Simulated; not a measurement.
## Zr, hcp: geometry optimisation

Method: DFT, PBEsol, plane waves (420 eV) with PAW, scalar-relativistic. The PAW files were generated under PBE, with cores re-solved for the functional.

k-point mesh 11×11×6, Fermi-Dirac smearing 0.1 eV, no spin polarisation. Cell and atoms relax.

Starting structure:

```yaml
crystal:
  lattice:
    - [3.2319982225, 0.0, 0.0]
    - [-1.6159991112, 2.7989925656, 0.0]
    - [0.0, 0.0, 5.147]
  atoms:
    - { symbol: Zr, position: [0.3333333333, 0.6666666667, 0.25] }
    - { symbol: Zr, position: [0.6666666667, 0.3333333333, 0.75] }
hamiltonian:
  xc: pbesol
  pseudopotentials:
    kind: paw
    paw:
      Zr: "pseudopotentials/Zr.paw"
basis:
  ecutwfc: 420
  fft_grid_basis: typed
kpoints:
  mp_grid: { grid: [11, 11, 6], shift: [0, 0, 0] }
magnetization:
  spin_polarized: false
scf:
  occupations: { method: fermi_dirac, width: 0.1 }
relax:
  max_steps: 60
  f_tol: 0.01
  cell: {}
```

**Question.** What cell does the relaxation end in?

**Answer.** P6_3/mmc with a = 3.184 Å, c = 5.119 Å (c/a = 1.608); 22.47 Å³ per atom against 23.28 at the start (-3.5 %).

**Question.** How much energy does the relaxation gain?

**Answer.** 8.7 meV per atom.

Path of the relaxation (the plane waves are chosen anew near the end, which can shift the energy a little):

| step | E − E(final) (meV/atom) | V (Å³/atom) | P (GPa) | max force (eV/Å) |
| --- | --- | --- | --- | --- |
| 0 | 8.70 | 23.281 | -3.25 | 0.000 |
| 1 | 0.01 | 22.521 | -0.21 | 0.000 |
| 2 | -0.06 | 22.464 | 0.02 | 0.000 |
| 3 | -0.07 | 22.467 | 0.00 | 0.000 |
| 4 | 0.00 | 22.467 | 0.00 | 0.000 |

A run of the PBEsol relaxation behind this (2 atoms in its input) took 3.9 s of wall time on 4 threads (processor not recorded). The program was a development build.
